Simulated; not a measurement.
Input, command and steps of a relaxation.

```yaml
crystal:
  lattice:
    - [3.2055857869, 0.0, 0.0]
    - [0.0, 3.8817125269, 0.0]
    - [0.0, 0.0, 7.4973510047]
  atoms:
    - { symbol: Ti, position: [0.0, 0.5, 0.1012970402] }
    - { symbol: Ti, position: [0.5, 0.0, 0.8987029598] }
    - { symbol: "N", position: [0.5, 0.5, 0.948109729] }
    - { symbol: "N", position: [0.0, 0.0, 0.051890271] }
    - { symbol: Cl, position: [0.5, 0.5, 0.3420262714] }
    - { symbol: Cl, position: [0.0, 0.0, 0.6579737286] }
basis:
  ecutwfc: 420
kpoints:
  mp_grid: { grid: [8, 8, 4] }
hamiltonian:
  xc: pbe
  dispersion: d3bj
scf:
  occupations: { method: gaussian, width: 0.02 }
output:
  forces: true
  stress: true
  eigenvalues: true
relax:
  adjacent_minimum: "off"
  f_tol: 0.01
  max_steps: 30
  cell: { stress_tol: 0.1, fix: [volume] }
```

```bash
dft run input.yaml --threads 1 --pin off --max-ram 2560MiB --backend cpu --events-out ev --progress --plain --runs-dir out
```

Method: DFT PBE+D3(BJ), scalar-relativistic, plane waves, PAW.

The volume is held at 0.94 times that of the relaxed cell.

Of 6 frames 5 are shown, positions in Å and forces in eV/Å; the SCF threshold varies from step to step. Steps run on the plane waves of an earlier cell, with a Pulay correction in the pressure. The basis is chosen afresh for the last frame, the zero of the energies, and at times for earlier ones too; energy and pressure step there, also at an unchanged geometry.

```xyz
6
Lattice="3.2056 0.0000 0.0000 0.0000 3.8817 0.0000 0.0000 0.0000 7.4974" Properties=species:S:1:pos:R:3:forces:R:3 pbc="T T T" step=1 free_energy_over_end_meV_per_atom=4.77 pressure_GPa=5.53
Ti    0.0000    1.9409    0.7595    0.0000    0.0000    0.2573
Ti    1.6028    0.0000    6.7379    0.0000    0.0000   -0.2573
N     1.6028    1.9409    7.1083    0.0000    0.0000   -0.2264
N     0.0000    0.0000    0.3890    0.0000    0.0000    0.2264
Cl    1.6028    1.9409    2.5643    0.0000    0.0000    0.2904
Cl    0.0000    0.0000    4.9331    0.0000    0.0000   -0.2904
6
Lattice="3.2226 0.0000 0.0000 0.0000 3.9031 0.0000 0.0000 0.0000 7.4170" Properties=species:S:1:pos:R:3:forces:R:3 pbc="T T T" step=2 free_energy_over_end_meV_per_atom=0.49 pressure_GPa=2.77
Ti    0.0000    1.9515    0.7696    0.0000    0.0000    0.1111
Ti    1.6113    0.0000    6.6474    0.0000    0.0000   -0.1111
N     1.6113    1.9515    7.0277    0.0000    0.0000   -0.0840
N     0.0000    0.0000    0.3893    0.0000    0.0000    0.0840
Cl    1.6113    1.9515    2.5946    0.0000    0.0000   -0.0945
Cl    0.0000    0.0000    4.8224    0.0000    0.0000    0.0945
6
Lattice="3.2322 0.0000 0.0000 0.0000 3.9094 0.0000 0.0000 0.0000 7.3829" Properties=species:S:1:pos:R:3:forces:R:3 pbc="T T T" step=3 free_energy_over_end_meV_per_atom=0.15 pressure_GPa=2.56
Ti    0.0000    1.9547    0.7658    0.0000    0.0000    0.0375
Ti    1.6161    0.0000    6.6171    0.0000    0.0000   -0.0375
N     1.6161    1.9547    6.9909    0.0000    0.0000   -0.0568
N     0.0000    0.0000    0.3921    0.0000    0.0000    0.0568
Cl    1.6161    1.9547    2.5815    0.0000    0.0000   -0.0158
Cl    0.0000    0.0000    4.8014    0.0000    0.0000    0.0158
6
Lattice="3.2295 0.0000 0.0000 0.0000 3.9132 0.0000 0.0000 0.0000 7.3819" Properties=species:S:1:pos:R:3:forces:R:3 pbc="T T T" step=4 free_energy_over_end_meV_per_atom=0.06 pressure_GPa=2.50
Ti    0.0000    1.9566    0.7655    0.0000    0.0000    0.0020
Ti    1.6147    0.0000    6.6164    0.0000    0.0000   -0.0020
N     1.6147    1.9566    6.9851    0.0000    0.0000   -0.0242
N     0.0000    0.0000    0.3968    0.0000    0.0000    0.0242
Cl    1.6147    1.9566    2.5799    0.0000    0.0000    0.0014
Cl    0.0000    0.0000    4.8021    0.0000    0.0000   -0.0014
6
Lattice="3.2273 0.0000 0.0000 0.0000 3.9154 0.0000 0.0000 0.0000 7.3829" Properties=species:S:1:pos:R:3:forces:R:3 pbc="T T T" step=6 free_energy_over_end_meV_per_atom=0.00 pressure_GPa=2.47
Ti    0.0000    1.9577    0.7644    0.0000    0.0000    0.0065
Ti    1.6136    0.0000    6.6184    0.0000    0.0000   -0.0065
N     1.6136    1.9577    6.9822    0.0000    0.0000    0.0008
N     0.0000    0.0000    0.4006    0.0000    0.0000   -0.0008
Cl    1.6136    1.9577    2.5795    0.0000    0.0000   -0.0023
Cl    0.0000    0.0000    4.8034    0.0000    0.0000    0.0023
```

It took 2.9 min on 1 thread of Intel(R) Xeon(R) Processor @ 2.50GHz (Skylake/Cascade Lake), on a shared host, peak memory 0.5 GiB.